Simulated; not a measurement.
Crystal: Ba2CoWO6.

```
CELL_PARAMETERS angstrom
0.00000 4.05399 4.05399
4.05399 0.00000 4.05399
4.05399 4.05399 0.00000
ATOMIC_POSITIONS crystal
W 0.50000 0.50000 0.50000
Ba 0.75000 0.75000 0.75000
Ba 0.25000 0.25000 0.25000
Co 0.00000 0.00000 0.00000
O 0.73750 0.73750 0.26250
O 0.26250 0.26250 0.73750
O 0.73750 0.26250 0.73750
O 0.26250 0.73750 0.73750
O 0.26250 0.73750 0.26250
O 0.73750 0.26250 0.26250
```

Base run:

```yaml
Program: an electronic-structure code
Functional: PBE
Potentials_or_basis: built-in PAW
Cutoff: "420 eV (not typed: the program's choice for these potentials)"
k_mesh: 5 × 5 × 5
Occupations: fermi-dirac, width 0.05 eV
Spin: collinear spin, ferromagnetic start
Starting_moments: "[0.0, 0.0, 0.0, 0.5, 0.0, 0.0, 0.0, 0.0, 0.0, 0.0] μB"
Fixed_moment: 0.5 μB
```

Its results: pressure 0.5 GPa; site moments W +0.00; Ba -0.00; Co +0.51; O -0.00 μB; largest force 0.968 eV/Å.

Question: The run is repeated on the same cell with these changes: fixed moment from 0.5 μB to 2 μB; moments at the start from [0.0, 0.0, 0.0, 0.5, 0.0, 0.0, 0.0, 0.0, to [0.0, 0.0, 0.0, 2.0, 0.0, 0.0, 0.0, 0.0,. What comes out?

Answer: Pressure 2.1 GPa; site moments W -0.00; Ba -0.00; Co +1.84; O +0.02 μB; largest force 0.754 eV/Å.

Caveats: the total moment is fixed, so each spin has its own Fermi level; a cell with one magnetic atom can't hold antiferromagnetic order, which such compounds often take; the thresholds are loose for stress.

Of two timed runs behind this (PBE single point; inputs of 10 atoms), the shorter took 3.7 s of wall time and the longer 4 s, on 4 threads of Arm Neoverse V2. Launch command: `dft run input.yaml --threads 4 --pin off --max-ram 11264MiB --backend cpu --events-out ev --progress --plain --runs-dir out`. The hosts were shared, so the times are rough. The program was a development build.
